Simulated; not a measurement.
This run on ScF3 needs a look.

Contents of input.yaml:

```yaml
crystal:
  lattice:
    - [4.01245, 0.0, 0.0]
    - [0.0, 4.01245, 0.0]
    - [0.0, 0.0, 4.01245]
  atoms:
    - { symbol: Sc, position: [0.0, 0.0, 0.0], spin: 0.5 }
    - { symbol: F, position: [0.0, 0.0, 0.5] }
    - { symbol: F, position: [0.0, 0.5, 0.0] }
    - { symbol: F, position: [0.5, 0.0, 0.0] }
kpoints:
  mp_grid: { grid: [7, 7, 7] }
scf:
  occupations: { method: fermi_dirac, width: 0.025 }
  mixing: { algorithm: broyden, beta: 1.0, ndim: 1, preconditioner: none }
  max_iter: 100
hamiltonian:
  xc: rpbe
  dispersion: d4
  pseudopotentials:
    kind: all_electron
    lapw: { basis_error: 0.001 }
    relativity: none
  hubbard:
    occupation_matrices:
      s0_up:
        matrix:
          - [0.083175, 0.140641, 0.026295, -0.094484, 0.1651]
          - [0.140641, 0.384728, -0.13931, -0.280816, 0.31475]
          - [0.026295, -0.13931, 0.789124, 0.230733, 0.271055]
          - [-0.094484, -0.280816, 0.230733, 0.257505, -0.174853]
          - [0.1651, 0.31475, 0.271055, -0.174853, 0.505469]
      s0_down:
        matrix:
          - [0.02, 0.0, 0.0, 0.0, 0.0]
          - [0.0, 0.02, 0.0, 0.0, 0.0]
          - [0.0, 0.0, 0.02, 0.0, 0.0]
          - [0.0, 0.0, 0.0, 0.02, 0.0]
          - [0.0, 0.0, 0.0, 0.0, 0.02]
    sites:
      - { site: 0, l: d, u_eff: 3.5, starting_ns: [{ spin: up, occupation_matrix: s0_up }, { spin: down, occupation_matrix: s0_down }] }
    double_counting: amf
    projectors: atomic
magnetization:
  spin_polarized: true
output: {}
phonons:
  method: fd
  supercell: [1, 1, 1]
```

Potentials or basis: all-electron LAPW, non-relativistic.

Run with:

```console
$ dft run input.yaml --threads 2 --pin off --max-ram 6144MiB --backend cpu --events-out ev --progress --plain --runs-dir out
```

Output:

```text
Warning: crystal.symmetry: narrowed to the stabiliser of the occupation matrices — unitary ops 48 → 2; lowered by the specified shell (site 0, l: d); largest admitted image defect 4.4e-16, smallest excluded 4.0e-1 — at a splitting's scale: the group the occupation matrices' own texture admits
Warning: RAYON_NUM_THREADS=2 ignored (pool sized by the plan → 2); use --threads N
Sc: projections on atomic orbitals take those of the free atom 1s2 2s2 2p6 3s2 3p6 3d1 4s2, of charge +0.00 (hamiltonian.pseudopotentials.projection_atoms)
F: projections on atomic orbitals take those of the free atom 1s2 2s2 2p5, of charge +0.00 (hamiltonian.pseudopotentials.projection_atoms)
[... 44 lines left out ...]
SCF iter  20: F=—  HF=-28863.394401 eV  |F-HF|=—  |Δ(HF+E_count)|=   1.63e-5  Δρ=1.03e-4 (↑1.03e-4 ↓1.03e-4)  dr2=3.24e-5  dr2_m=1.70e-16  M=0.000 μB ∫|m|=0.000 μB  β_m=1.00  ethr=1.62e-8  ⟨swp⟩=3.0  Hψ=32766  notcnv=0  κ⁻¹=1.0e0(r=1)
SCF iter  21: F=—  HF=-28863.394391 eV  |F-HF|=—  |Δ(HF+E_count)|=   9.86e-6  Δρ=9.66e-5 (↑9.66e-5 ↓9.66e-5)  dr2=2.70e-5  dr2_m=1.65e-16  M=0.000 μB ∫|m|=0.000 μB  β_m=1.00  ethr=1.62e-8  ⟨swp⟩=3.0  Hψ=32976  notcnv=0  κ⁻¹=1.0e0(r=1)
SCF iter  22: F=—  HF=-28863.394412 eV  |F-HF|=—  |Δ(HF+E_count)|=   2.14e-5  Δρ=1.23e-4 (↑1.23e-4 ↓1.23e-4)  dr2=4.50e-5  dr2_m=8.68e-17  M=0.000 μB ∫|m|=0.000 μB  β_m=1.00  ethr=1.62e-8  ⟨swp⟩=3.0  Hψ=32932  notcnv=0  κ⁻¹=1.0e0(r=1)
SCF iter  23: F=—  HF=-28863.394400 eV  |F-HF|=—  |Δ(HF+E_count)|=   1.18e-5  Δρ=1.04e-4 (↑1.04e-4 ↓1.04e-4)  dr2=3.25e-5  dr2_m=1.74e-16  M=0.000 μB ∫|m|=0.000 μB  β_m=1.00  ethr=1.62e-8  ⟨swp⟩=3.0  Hψ=32884  notcnv=0  κ⁻¹=1.0e0(r=1)
SCF iter  24: F=—  HF=-28863.394427 eV  |F-HF|=—  |Δ(HF+E_count)|=   2.69e-5  Δρ=1.47e-4 (↑1.47e-4 ↓1.47e-4)  dr2=6.24e-5  dr2_m=1.86e-16  M=0.000 μB ∫|m|=0.000 μB  β_m=1.00  ethr=1.62e-8  ⟨swp⟩=3.0  Hψ=33462  notcnv=0  κ⁻¹=1.0e0(r=1)
SCF iter  25: F=—  HF=-28863.394412 eV  |F-HF|=—  |Δ(HF+E_count)|=   1.53e-5  Δρ=1.21e-4 (↑1.21e-4 ↓1.21e-4)  dr2=4.40e-5  dr2_m=9.96e-17  M=0.000 μB ∫|m|=0.000 μB  β_m=1.00  ethr=1.62e-8  ⟨swp⟩=3.0  Hψ=33569  notcnv=0  κ⁻¹=1.0e0(r=1)
```

Q: What happened, and what is wrong with the input?

A: The run was cut off at its time limit. The input holds a flaw that was put in on purpose: mixing far too strong (scf.mixing = algorithm broyden, beta 1.0, ndim 1, preconditioner none).

Time and hardware: the RPBE+D4+U phonon run behind this was stopped at its time limit after 4 min of wall time on 2 threads of Arm Neoverse V2, with a peak memory of 1.7 GiB. The host was shared, so the time is rough. The program was a development build.
